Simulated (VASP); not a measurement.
# Ti2O (P-3m1) in VASP: further runs

One crystal, Ti2O, is run at these levels: RPBE, revPBE, BLYP, AM05; tasks: band structure.

Everything below comes from runs of VASP 6.6.1. Logs are shortened: lines on timing, memory, paths and dates and some standing lists are left out, and cuts for length are marked.

### Step 1. The structure

It takes space group P-3m1 (No. 164, trigonal). The conventional cell has a = 2.919 Å, b = 2.919 Å, c = 4.713 Å, α = 90.00°, β = 90.00°, γ = 120.00°. Around Ti (site symmetry 3m) lie 3 O at 2.14 Å. O (site symmetry -3m) has 6 Ti at 2.14 Å as nearest neighbours.

### Step 2. Band structure, RPBE

Input file INCAR:

```
SYSTEM = Ti2O
ALGO = Fast
EDIFF = 1E-6
ENCUT = 520
GGA = RP
ISIF = 2
ISMEAR = -1
LASPH = .True.
LCHARG = .False.
LMAXMIX = 4
LREAL = .False.
LWAVE = .False.
NELM = 80
PREC = Accurate
SIGMA = 0.05
```

Input file KPOINTS:

```
k-points
0
Gamma
  10 10 6
  0 0 0
```

Input file POSCAR:

```
Ti2O
1.0
    2.9194000000      0.0000000000      0.0000000000
   -1.4597000000      2.5282745638      0.0000000000
    0.0000000000      0.0000000000      4.7130000000
Ti O
2 1
Direct
    0.3333333333      0.6666666667      0.7212600000
    0.6666666667      0.3333333333      0.2787400000
    0.0000000000      0.0000000000      0.0000000000
```

Input file KPOINTS_OPT:

```
path GMKGALHA,LM,KH
20
line-mode
reciprocal
 0.0000000000  0.0000000000  0.0000000000  G
 0.5000000000  0.0000000000  0.0000000000  M

 0.5000000000  0.0000000000  0.0000000000  M
 0.3333333333  0.3333333333  0.0000000000  K

 0.3333333333  0.3333333333  0.0000000000  K
 0.0000000000  0.0000000000  0.0000000000  G

 0.0000000000  0.0000000000  0.0000000000  G
 0.0000000000  0.0000000000  0.5000000000  A

 0.0000000000  0.0000000000  0.5000000000  A
 0.5000000000  0.0000000000  0.5000000000  L

 0.5000000000  0.0000000000  0.5000000000  L
 0.3333333333  0.3333333333  0.5000000000  H

 0.3333333333  0.3333333333  0.5000000000  H
 0.0000000000  0.0000000000  0.5000000000  A

 0.5000000000  0.0000000000  0.5000000000  L
 0.5000000000  0.0000000000  0.0000000000  M

 0.3333333333  0.3333333333  0.0000000000  K
 0.3333333333  0.3333333333  0.5000000000  H
```

Potentials or basis: VASP PAW PBE potentials, release 64 (Ti_sv, O).

Launch:

```
$ cat potpaw_PBE.64/Ti_sv/POTCAR potpaw_PBE.64/O/POTCAR > POTCAR
$ mpirun -np 1 vasp_std > vasp.out
```

OUTCAR:

```text
SYSTEM = Ti2O
   EDIFF = 1E-6
   ENCUT = 520
   GGA = RP
   ISIF = 2
   ISMEAR = -1
   LASPH = .True.
   LREAL = .False.
   NELM = 80
   PREC = Accurate

 ion  position               nearest neighbor table
   1  0.333  0.667  0.721-   3 2.14   3 2.14   3 2.14   2 2.68   2 2.68   2 2.68
   2  0.667  0.333  0.279-   3 2.14   3 2.14   3 2.14   1 2.68   1 2.68   1 2.68
   3  0.000  0.000  0.000-   1 2.14   2 2.14   1 2.14   2 2.14   2 2.14   1 2.14

  LATTYP: Found a hexagonal cell.
 ALAT       =     2.9194000000
 C/A-ratio  =     1.6143728163

  Lattice vectors:

 A1 = (   2.9194000000,   0.0000000000,   0.0000000000)
 A2 = (  -1.4597000000,   2.5282745638,   0.0000000000)
 A3 = (   0.0000000000,   0.0000000000,   4.7130000000)

Analysis of symmetry for initial positions (statically):
=====================================================================
 Subroutine PRICEL returns:
 Original cell was already a primitive cell.

 Routine SETGRP: Setting up the symmetry group for a
 hexagonal supercell.

 Subroutine GETGRP returns: Found 12 space group operations
 (whereof 12 operations were pure point group operations)
 out of a pool of 24 trial point group operations.

The static configuration has the point symmetry D_3d.

Analysis of symmetry for dynamics (positions and initial velocities):
=====================================================================
 Subroutine PRICEL returns:
 Original cell was already a primitive cell.

 Routine SETGRP: Setting up the symmetry group for a
 hexagonal supercell.

 Subroutine GETGRP returns: Found 12 space group operations
 (whereof 12 operations were pure point group operations)
 out of a pool of 24 trial point group operations.

The dynamic configuration has the point symmetry D_3d.

 Subroutine INISYM returns: Found 12 space group operations
 (whereof 12 operations are pure point group operations),
 and found     1 'primitive' translations

----------------------------------------------------------------------------------------

                                     Primitive cell

  volume of cell :      34.7869

  direct lattice vectors                    reciprocal lattice vectors
     2.919400000  0.000000000  0.000000000     0.342536138  0.197763331  0.000000000
    -1.459700000  2.528274564  0.000000000     0.000000000  0.395526662  0.000000000
     0.000000000  0.000000000  4.713000000     0.000000000  0.000000000  0.212179079

  length of vectors
     2.919400000  2.919400000  4.713000000     0.395526662  0.395526662  0.212179079

  position of ions in fractional coordinates (direct lattice)
     0.333333333  0.666666667  0.721260000
     0.666666667  0.333333333  0.278740000
     0.000000000  0.000000000  0.000000000

  ion indices of the primitive-cell ions
   primitive index   ion index
                 1           1
                 2           2
                 3           3

----------------------------------------------------------------------------------------

 KPOINTS: k-points

Automatic generation of k-mesh.
 Grid dimensions read from file:
 generate k-points for:   10   10    6

 Generating k-lattice:

  Cartesian coordinates                     Fractional coordinates (reciprocal lattice)
     0.034253614  0.019776333  0.000000000     0.100000000  0.000000000  0.000000000
     0.000000000  0.039552666  0.000000000     0.000000000  0.100000000  0.000000000
     0.000000000  0.000000000  0.035363180     0.000000000  0.000000000  0.166666667

  Length of vectors
     0.039552666  0.039552666  0.035363180

  Shift w.r.t. Gamma in fractional coordinates (k-lattice)
     0.000000000  0.000000000  0.000000000

 Subroutine IBZKPT returns following result:
 ===========================================

 Found     72 irreducible k-points:

 Following reciprocal coordinates:
            Coordinates               Weight
  0.000000  0.000000  0.000000      1.000000
  0.100000  0.000000  0.000000      6.000000
  0.200000  0.000000  0.000000      6.000000
  0.300000  0.000000  0.000000      6.000000
[... 51 lines left out ...]
     19      13.2951      0.00000

 k-point     6 :       0.5000   -0.0000    0.0000
  band No.  band energies     occupation
      1     -46.5962      2.00000
      2     -46.5386      2.00000
      3     -23.2353      2.00000
      4     -23.1205      2.00000
      5     -22.8537      2.00000
      6     -22.7947      2.00000
[... 11 lines left out ...]
     18      13.5465      0.00000
     19      13.8588      0.00000

 k-point     7 :       0.1000    0.1000    0.0000
  band No.  band energies     occupation
      1     -46.7047      2.00000
      2     -46.5492      2.00000
      3     -23.3042      2.00000
      4     -22.7817      2.00000
      5     -22.7192      2.00000
      6     -22.6137      2.00000
[... 11 lines left out ...]
     18      11.7528      0.00000
     19      12.0981      0.00000

 k-point     8 :       0.2000    0.1000    0.0000
  band No.  band energies     occupation
      1     -46.6680      2.00000
      2     -46.5405      2.00000
      3     -23.2072      2.00000
      4     -22.9337      2.00000
      5     -22.8454      2.00000
      6     -22.6856      2.00000
[... 256 lines left out ...]
 k-point    20 :       0.3000    0.0000    0.1667
  band No.  band energies     occupation
      1     -46.6487      2.00000
      2     -46.5425      2.00000
      3     -23.1954      2.00000
      4     -23.0367      2.00000
      5     -22.7941      2.00000
      6     -22.7276      2.00000
[... 11 lines left out ...]
     18      12.4041      0.00000
     19      12.6831      0.00000

 k-point    21 :       0.0000    0.3000    0.1667
  band No.  band energies     occupation
      1     -46.6486      2.00000
      2     -46.5427      2.00000
      3     -23.1668      2.00000
      4     -22.9797      2.00000
      5     -22.9035      2.00000
      6     -22.7336      2.00000
[... 11 lines left out ...]
     18      12.4176      0.00000
     19      12.8628      0.00000

 k-point    22 :       0.4000   -0.0000    0.1667
  band No.  band energies     occupation
      1     -46.6112      2.00000
      2     -46.5391      2.00000
      3     -23.2319      2.00000
      4     -23.1181      2.00000
      5     -22.8281      2.00000
      6     -22.7684      2.00000
[... 11 lines left out ...]
     18      13.0867      0.00000
     19      13.1556      0.00000

 k-point    23 :       0.0000    0.4000    0.1667
  band No.  band energies     occupation
      1     -46.6110      2.00000
      2     -46.5394      2.00000
      3     -23.2082      2.00000
      4     -23.0859      2.00000
      5     -22.9088      2.00000
      6     -22.7716      2.00000
[... 11 lines left out ...]
     18      13.2825      0.00000
     19      13.4658      0.00000

 k-point    24 :       0.5000   -0.0000    0.1667
  band No.  band energies     occupation
      1     -46.5940      2.00000
      2     -46.5407      2.00000
      3     -23.2632      2.00000
      4     -23.1337      2.00000
      5     -22.8333      2.00000
      6     -22.7848      2.00000
[... 11 lines left out ...]
     18      13.4989      0.00000
     19      13.5958      0.00000

 [... further k-points ...]
[... 5 lines left out ...]
  --------------------------------------------------------------------------------------
  -------------------------------------------------------------------------------------
  Total        3.1780634      3.1780634      4.6240105      0.0000000     -0.0000000      0.0000000
  in kB      146.3719498    146.3719498    212.9678816      0.0000000     -0.0000000      0.0000000
  external PRESSURE =     168.5705937 kB  Pullay stress =       0.0000000 kB

 VOLUME and BASIS-vectors are now :
 -----------------------------------------------------------------------------
  energy-cutoff  :      520.00
  volume of cell :       34.79
      direct lattice vectors                 reciprocal lattice vectors
     2.919400000  0.000000000  0.000000000     0.342536138  0.197763331  0.000000000
    -1.459700000  2.528274564  0.000000000     0.000000000  0.395526662  0.000000000
     0.000000000  0.000000000  4.713000000     0.000000000  0.000000000  0.212179079

 POSITION                                       TOTAL-FORCE (eV/Angst)
 -----------------------------------------------------------------------------------
     -0.00000      1.68552      3.39930         0.000000     -0.000000      0.934653
      1.45970      0.84276      1.31370        -0.000000      0.000000     -0.934653
      0.00000      0.00000      0.00000        -0.000000      0.000000      0.000000
 -----------------------------------------------------------------------------------
    total drift:                               -0.000000      0.000000      0.000000

  FREE ENERGIE OF THE ION-ELECTRON SYSTEM (eV)
  ---------------------------------------------------
  free  energy   TOTEN  =       -24.5266097115 eV

  energy  without entropy=      -24.5195139162  energy(sigma->0) =      -24.52306181
```

It took 95 s on 1 thread of Intel Xeon 6975P-C (Granite Rapids), shared host; peak memory 0.21 GiB.

Results:

| Property | Result |
| --- | --- |
| Free energy | -24.5266 eV |
| Pressure | 16.9 GPa |
| Largest force | 0.935 eV/Å |
| Band gap along the path | none (metal or under the smearing width) |

Forces in eV/Å, atoms in the order of the input:
```
Ti   0.000  0.000  0.935
Ti   0.000  0.000 -0.935
O    0.000  0.000  0.000
```

Levels at the corners of the path, in eV from the Fermi level:
| point | band 12 | band 13 | band 14 | band 15 | band 16 | band 17 | band 18 | band 19 |
| --- | --- | --- | --- | --- | --- | --- | --- | --- |
| Γ | -5.76 | -3.77 | -0.45 | 0.39 | 0.46 | 0.46 | 0.94 | 0.94 |
| M | -6.28 | -2.82 | -1.42 | -0.50 | 1.25 | 1.68 | 2.97 | 3.09 |
| M | -6.28 | -2.82 | -1.42 | -0.50 | 1.25 | 1.68 | 2.97 | 3.07 |
| K | -6.75 | -2.01 | -1.26 | -1.26 | 1.55 | 1.55 | 2.05 | 2.48 |
| K | -6.75 | -2.01 | -1.26 | -1.26 | 1.55 | 1.55 | 2.05 | 2.48 |
| Γ | -5.76 | -3.77 | -0.45 | 0.39 | 0.46 | 0.46 | 0.94 | 0.94 |
| Γ | -5.76 | -3.77 | -0.45 | 0.39 | 0.46 | 0.46 | 0.94 | 0.94 |
| A | -5.85 | -2.03 | -1.64 | 0.11 | 0.11 | 1.41 | 1.97 | 1.97 |
| A | -5.85 | -2.03 | -1.64 | 0.11 | 0.11 | 1.41 | 1.97 | 1.97 |
| L | -6.18 | -1.62 | -1.44 | -0.65 | -0.41 | 0.82 | 2.95 | 3.07 |
| L | -6.18 | -1.62 | -1.44 | -0.65 | -0.41 | 0.82 | 2.95 | 3.06 |
| H | -6.84 | -1.65 | -0.87 | -0.87 | 1.43 | 1.43 | 1.69 | 2.81 |
| H | -6.84 | -1.65 | -0.87 | -0.87 | 1.43 | 1.43 | 1.69 | 2.81 |
| A | -5.85 | -2.03 | -1.64 | 0.11 | 0.11 | 1.41 | 1.97 | 1.97 |
| L | -6.18 | -1.62 | -1.44 | -0.65 | -0.41 | 0.82 | 2.96 | 3.07 |
| M | -6.28 | -2.82 | -1.42 | -0.50 | 1.25 | 1.68 | 2.99 | 3.10 |
| K | -6.75 | -2.01 | -1.26 | -1.26 | 1.55 | 1.55 | 2.05 | 2.48 |
| H | -6.84 | -1.65 | -0.87 | -0.87 | 1.43 | 1.43 | 1.69 | 2.81 |

Caveat: the PAW data sets were made with another functional, which shifts forces and pressure a little; semilocal functionals often make such compounds metallic where correlation or magnetic order opens a gap, which also shifts bond lengths.

(Continued in part 2 of 2.)
